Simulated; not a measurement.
The system is BaTi2As2O.

```xyz
6
Lattice="4.0650 0.0000 0.0000 0.0000 4.0650 0.0000 0.0000 0.0000 7.3674" Properties=species:S:1:pos:R:3 pbc="T T T"
Ba    2.0325    2.0325    3.6837
As    0.0000    0.0000    5.5771
As    0.0000    0.0000    1.7903
Ti    2.0325    0.0000    0.0000
Ti    0.0000    2.0325    0.0000
O     2.0325    2.0325    0.0000
```

The cell comes from a database or a generator and needn't be the stable form of this composition.

- Program: an electronic-structure code
- Task: single point
- Functional: PBE
- Potentials or basis: built-in PAW
- Cutoff: 420 eV (not typed: the program's choice for these potentials)
- k mesh: 7 × 7 × 4
- Occupations: fermi-dirac, width 0.05 eV
- Spin: no spin polarisation

On this cell: pressure -0.7 GPa; largest force 0.025 eV/Å; band gap on the k mesh none (metal or under the smearing width).

The same run follows on a disturbed copy (atoms moved at random, drawn with an rms of 0.05 Å):

```
Ba As Ti O
1.0
     4.06497    0.00000    0.00000
     0.00000    4.06497    0.00000
     0.00000    0.00000    7.36739
Ba As Ti O
1 2 2 1
Direct
  0.50495 0.48515 0.49824
  0.00345 0.99826 0.76213
  0.00293 0.99869 0.24085
  0.49065 0.99501 0.00138
  0.00454 0.50356 0.99739
  0.50841 0.50366 0.00579
```

What does the disturbed cell give?

The energy (extrapolated to zero smearing) moves by +5.6 meV/atom; pressure -0.1 GPa; largest force 0.567 eV/Å; band gap on the k mesh none (metal or under the smearing width).

Forces on the atoms (eV/Å):
```
Ba  -0.007  0.081 -0.027
As   0.005  0.016 -0.336
As   0.022 -0.008  0.186
Ti   0.427  0.372  0.042
Ti  -0.105 -0.148  0.192
O   -0.342 -0.313 -0.057
```

Stress tensor (GPa, compression positive):
```
-0.46 -0.04  0.03
-0.04 -0.32 -0.03
 0.03 -0.03  0.52
```

Caveats: semilocal functionals often make such compounds metallic where correlation or magnetic order opens a gap, which also shifts bond lengths.

Time and hardware: of two timed runs behind this (PBE single point; inputs of 6 atoms), the shorter needed 3.9 s of wall time and the longer 15 s, on 2 threads of AMD EPYC 9R14 (Zen 4). Launch command: `dft run input.yaml --threads 2 --pin off --max-ram 5120MiB --backend cpu --events-out ev --progress --plain --runs-dir out`. The hosts were shared with other jobs. The program was a development build.
